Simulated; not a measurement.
Perturbing TlPF6

Base: a COD entry, ions relaxed with PBE at fixed cell.

```
Tl P F
1.0
     7.94000    0.00000    0.00000
     0.00000    7.94000    0.00000
     0.00000    0.00000    7.94000
Tl P F
4 4 24
Direct
  0.50000 0.50000 0.50000
  0.00000 0.50000 0.00000
  0.00000 0.00000 0.50000
  0.50000 0.00000 0.00000
  0.00000 0.00000 0.00000
  0.50000 0.00000 0.50000
  0.50000 0.50000 0.00000
  0.00000 0.50000 0.50000
  0.13131 0.14339 0.93131
  0.36869 0.85661 0.43131
  0.63131 0.35661 0.06869
  0.86869 0.64339 0.56869
  0.93131 0.13131 0.14339
  0.43131 0.36869 0.85661
  0.06869 0.63131 0.35661
  0.56869 0.86869 0.64339
  0.14339 0.93131 0.13131
  0.85661 0.43131 0.36869
  0.35661 0.06869 0.63131
  0.64339 0.56869 0.86869
  0.86869 0.85661 0.06869
  0.63131 0.14339 0.56869
  0.36869 0.64339 0.93131
  0.13131 0.35661 0.43131
  0.06869 0.86869 0.85661
  0.56869 0.63131 0.14339
  0.93131 0.36869 0.64339
  0.43131 0.13131 0.35661
  0.85661 0.06869 0.86869
  0.14339 0.56869 0.63131
  0.64339 0.93131 0.36869
  0.35661 0.43131 0.13131
```

Atoms are numbered from 1 in the order listed; like atoms form one site, named after its first atom.

Method: Kohn–Sham DFT, PBE, plane waves and PAW, scalar-relativistic, 420 eV cutoff, Γ-centred 3×3×3 k-points, Fermi–Dirac smearing 0.02 eV.

Q: Variant: xy engineering shear strain of -3 %, ions at fixed fractional positions. What happens to the gradients (10²¹ V/m²)?

A: 

```json
{"site": "Tl1", "atoms": "1, 2", "V_zz base": "0.78", "η base": "0.00", "V_zz variant": "-0.29", "η variant": "0.34"}
{"site": "Tl3", "atoms": "3, 4", "V_zz base": "0.78", "η base": "0.00", "V_zz variant": "1.47", "η variant": "0.32"}
{"site": "P5", "atoms": "5, 6", "V_zz base": "-0.054", "η base": "0.00", "V_zz variant": "-0.84", "η variant": "0.14"}
{"site": "P7", "atoms": "7, 8", "V_zz base": "-0.054", "η base": "0.00", "V_zz variant": "0.82", "η variant": "0.28"}
{"site": "F9", "atoms": "9, 10, 21, 22", "V_zz base": "18.85", "η base": "0.08", "V_zz variant": "18.74", "η variant": "0.06"}
{"site": "F11", "atoms": "11, 12, 23, 24", "V_zz base": "18.85", "η base": "0.08", "V_zz variant": "18.92", "η variant": "0.09"}
{"site": "F13", "atoms": "13, 16, 25, 28", "V_zz base": "18.85", "η base": "0.08", "V_zz variant": "18.88", "η variant": "0.08"}
{"site": "F17", "atoms": "17, 19, 29, 31", "V_zz base": "18.85", "η base": "0.08", "V_zz variant": "18.87", "η variant": "0.08"}
{"site": "F14", "atoms": "14, 15, 18, 20, 26, …", "V_zz base": "18.85", "η base": "0.08", "V_zz variant": "18.82", "η variant": "0.08"}
```

The largest change of V_zz along a kept axis is on Tl3, from 0.78 to 1.47. In per cent, |V_zz| changes by +90 on Tl, -1 to 0 on F (all sites that start above 0.5, bar those whose gradient vanishes or changes sign or whose main axis turns by over 40°). Where |V_zz| stays above 0.1 and the axes keep their order, η moves most on Tl3, from 0.00 to 0.32. On Tl1, P7, P5 the largest principal value lies along another axis in the second run, so the two V_zz can't be compared directly. The number of symmetry-distinct sites goes from 3 to 10.

Spin–orbit coupling is left out, which by the program's warning shifts gradients at and beside heavy atoms such as Tl by some per cent, and by up to a factor of two.
For the variant: The atoms aren't relaxed in the changed cell (largest force 0.4 eV/Å).

Run times: two timed runs behind this (inputs of 32 atoms) needed 1.7 min of wall time each, on one thread of Arm Neoverse V2. Launch command: `dft run input.yaml --threads 1 --pin off --max-ram 3072MiB --backend cpu --events-out ev --progress --plain --runs-dir out`. The hosts were shared, so the times are rough. The program was a development build.
